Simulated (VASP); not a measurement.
## ZrTiN2 in VASP: the effect of screening

ZrTiN2:

```
Zr Ti N
1.0
     3.15874    0.00000    0.00000
     0.00000    3.15874    0.00000
     0.00000    0.00000    4.45966
Zr Ti N
1 1 2
Direct
  0.00000 0.00000 0.00000
  0.50000 0.50000 0.50000
  0.50000 0.50000 0.00000
  0.00000 0.00000 0.50000
```

The cell comes from a database or a generator and needn't be the stable form of this composition.

Alike in all runs:

```yaml
Program: VASP 6.6.1
Task: single point
Functional: HSE(alpha, omega)
Potentials_or_basis: VASP PAW PBE potentials, release 64 (Zr_sv, Ti_sv, N)
Cutoff: 520 eV
k_mesh: 4 × 4 × 3
Occupations: fermi-dirac, width 0.05 eV
Spin: no spin polarisation
Screening_parameter: 0.6
Grid_for_exact_exchange_PRECFOCK: Fast
Further_INCAR_settings: ALGO = Normal; EDIFF = 1e-06; NBANDS = 25
```

```tsv
screening	pressure (GPa)
0.1	-8.7
0.15	-8.5
0.2	-8.2
0.3	-7.6
0.4	?
0.6	-5.9
```

Task: What does the run with screening 0.4 give?

Result: Pressure -7.0 GPa.

Worked out: A straight line through the other rows of the pressure, of slope 5.68 GPa per unit of screening, gives -7.0 GPa, against the run's -7.0.

Caveats: all runs use coarse meshes; the PAW data sets were made with another functional, which shifts forces and pressure a little.

Time and hardware: 6 timed runs behind this (HSE(alpha single point; inputs of 4 atoms) took 10 to 36 min of wall time each (median 11 min), on one MPI rank of AMD EPYC 7R13 (Zen 3). Launch command: `mpirun -np 1 vasp_std > vasp.out`. The hosts were shared, so the times are rough.
